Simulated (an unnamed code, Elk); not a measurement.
# P L2,3-edge absorption of YP

```xyz
2
Lattice="0.0000 2.8310 2.8310 2.8310 0.0000 2.8310 2.8310 2.8310 0.0000" Properties=species:S:1:pos:R:3 pbc="T T T"
Y     2.8310    2.8310    2.8310
P     0.0000    0.0000    0.0000
```

Atom numbers follow the list: Y1, P2.

The cell is COD entry 1537922, as deposited and not checked against the literature; nothing was relaxed.

Theory: Elk 11.2.3 with local patches, DFT, PBE, all-electron APW+lo, Dirac cores, scalar-relativistic bands with second-variational spin-orbit coupling.

Numerical set-up: a Γ-centred 10×10×10 k mesh, Fermi–Dirac smearing of 0.272 eV, R·Kmax = 8 on the mean sphere radius, lmax = 10, no spin polarisation; Elk's stock basis has no local orbital for empty d or f shells, so empty levels can lie too high; the unnamed code's LAPW agrees with Elk's plain run of this crystal in finding no gap (where the two part, Elk's levels and gaps are left out); second-variational spin–orbit splittings of p shells run somewhat low.

The P 2p shell is put among the bands by a local orbital, and Im ε is summed over dipole transitions between independent particles: no core hole and no many-body shifts, Lorentzian width 0.27 eV, then smoothed by a Gaussian of σ = 0.45 eV. The mean is that of the xx, yy and zz components. Energies count from the threshold (the core level to the lowest empty state), 117 eV on the Kohn–Sham scale; measured edges lie higher. Transitions from the deeper spin–orbit partner start 0.9 eV higher, and overlap the range shown. Heights depend on the basis, and the smearing of the occupations adds weight just under the threshold. Peak positions grow less certain, by 1 to 2 eV, past some 12 eV over an onset, and fine ripples come from the finite k mesh.

Intensity scaled to 100 at the maximum of the mean:

```
E − threshold (eV)  mean
              -1.5     5
              -0.9     5
              -0.3     7
               0.3     9
               0.9    14
               1.5    20
               2.0    28
               2.6    39
               3.2    50
               3.8    62
               4.4    71
               5.0    83
               5.6    97
               6.1    99
               6.7    88
               7.3    74
               7.9    60
               8.5    54
               9.1    57
               9.7    62
              10.2    64
              10.8    61
              11.4    56
              12.0    57
              12.6    67
              13.2    78
              13.8    83
              14.3    82
              14.9    72
              15.5    63
              16.1    60
              16.7    63
              17.3    68
              17.9    74
```

List the distinct peaks of the mean spectrum (prominence of 5 units or more within this range), on the full energy grid.

5.9 eV (100), 10.2 eV (64), 14.0 eV (84).

Wall times with 2 atoms in the input: unnamed code, 12 s, on one thread of Arm Neoverse V1 (where recorded). Each time covers all that its run computed. Some hosts were shared with other jobs. The unnamed code was a development build.
